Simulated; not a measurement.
# Mo2N: convergence and cost

The task here is to estimate one member of a computed series from the others.

Program: an electronic-structure code. Level of theory: DFT PBE, scalar-relativistic, plane waves, PAW. These are calculated values, not measurements.

3 further runs of the same task are left out: 3 for a known fault of the program. Runs told in other sessions of the task aren't counted.

### The system as given

It takes space group I4_1/amd (No. 141, tetragonal). Conventional cell: a = 4.200 Å, b = 4.200 Å, c = 8.000 Å, α = 90.00°, β = 90.00°, γ = 90.00°. Mo (site symmetry 2mm) has 3 N at 2.06 to 2.10 Å in its first shell of neighbours. N (site symmetry -4m2) is surrounded by 6 Mo at 2.06 to 2.10 Å.

Coordinates:

```
Mo N
1.0
    -2.10000    2.10000    4.00000
     2.10000   -2.10000    4.00000
     2.10000    2.10000   -4.00000
Mo N
4 2
Direct
  0.25800 0.25800 0.00000
  0.00800 0.50800 0.50000
  0.49200 0.99200 0.50000
  0.74200 0.74200 0.00000
  0.00000 0.00000 0.00000
  0.75000 0.25000 0.50000
```

The structure comes from the Crystallography Open Database; it is used as listed.

### The base run, which the others are set against

Contents of input.yaml:

```yaml
crystal:
  lattice:
    - [-2.1, 2.1, 4.0]
    - [2.1, -2.1, 4.0]
    - [2.1, 2.1, -4.0]
  atoms:
    - { symbol: Mo, position: [0.258, 0.258, 0.0] }
    - { symbol: Mo, position: [0.008, 0.508, 0.5] }
    - { symbol: Mo, position: [0.492, 0.992, 0.5] }
    - { symbol: Mo, position: [0.742, 0.742, 0.0] }
    - { symbol: "N", position: [0.0, 0.0, 0.0] }
    - { symbol: "N", position: [0.75, 0.25, 0.5] }
basis:
  ecutwfc: 420
kpoints:
  mp_grid: { grid: [12, 12, 12] }
hamiltonian:
  xc: pbe
scf:
  occupations: { method: gaussian, width: 0.1 }
output:
  forces: true
  stress: true
  eigenvalues: true
  populations: true
  write_density: true
  write_potential: true
  elf: true
  volumetric_format: npy
```

It was run beforehand and gave: -3432.2715 eV/atom at zero smearing, pressure 10.62 GPa, largest force 0.397 eV/Å, no gap on the mesh, in 6 SCF cycles and 38 s.

Set-up of the first run:

Contents of input.yaml:

```yaml
crystal:
  lattice:
    - [-2.1, 2.1, 4.0]
    - [2.1, -2.1, 4.0]
    - [2.1, 2.1, -4.0]
  atoms:
    - { symbol: Mo, position: [0.258, 0.258, 0.0] }
    - { symbol: Mo, position: [0.008, 0.508, 0.5] }
    - { symbol: Mo, position: [0.492, 0.992, 0.5] }
    - { symbol: Mo, position: [0.742, 0.742, 0.0] }
    - { symbol: "N", position: [0.0, 0.0, 0.0] }
    - { symbol: "N", position: [0.75, 0.25, 0.5] }
basis:
  ecutwfc: 420
kpoints:
  mp_grid: { grid: [1, 1, 1] }
hamiltonian:
  xc: pbe
scf:
  occupations: { method: gaussian, width: 0.1 }
output:
  forces: true
  stress: true
  eigenvalues: true
```

Started as:

```console
dft run input.yaml --threads 1 --pin off --max-ram 2560MiB --backend cpu --events-out ev --progress --plain --runs-dir out
```

Among the steps run: K-point mesh set to 1×1×1; K-point mesh set to 2×2×2; K-point mesh set to 4×4×4; K-point mesh: 6×6×6; K-point mesh: 8×8×8; K-point mesh set to 10×10×10; K-point mesh set to 14×14×14; K-point mesh: 16×16×16; K-point mesh: 18×18×18.

One of the session's tables, all rows but one given; the rest of the session is left out.

It belongs to the step «The sweep of the k-point mesh side by side». 

| mesh | ΔE (meV/atom) | pressure (GPa) | largest change of a force component (eV/Å) |
| --- | --- | --- | --- |
| 1×1×1 | 1497 | 23.41 | 2.096 |
| 2×2×2 | ? | ? | ? |
| 4×4×4 | 17.2 | 10.99 | 0.104 |
| 6×6×6 | -1.92 | 10.59 | 0.063 |
| 8×8×8 | -1.09 | 10.58 | 0.016 |
| 10×10×10 | -0.59 | 10.63 | 0.011 |
| 12×12×12 | -0.30 | 10.62 | 0.000 |
| 14×14×14 | 0.20 | 10.63 | 0.001 |
| 16×16×16 | -0.06 | 10.62 | 0.006 |
| 18×18×18 | 0.00 | 10.62 | 0.000 |

Q: Estimate the row for 2×2×2 from the others.

The run gave: ΔE (meV/atom): 185; pressure (GPa): 12.65; largest change of a force component (eV/Å): 0.142. In the column «ΔE (meV/atom)» it lies between 4×4×4 (17.2) and 1×1×1 (1497).

Caveats from the session: The error changes sign along the series, since a k mesh isn't variational, and a metal needs dense meshes to resolve its Fermi surface. The listed cell is far from this method's equilibrium (10.6 GPa, forces up to 0.40 eV/Å), so its values are not those of the relaxed crystal.

Timing: 10 of the runs behind this (PBE single point; inputs of 6 atoms) took 0.86 to 78 s of wall time each (median 13 s), on one thread of Arm Neoverse V1 or Arm Neoverse V2. The hosts were shared with other jobs. The program was a development build.
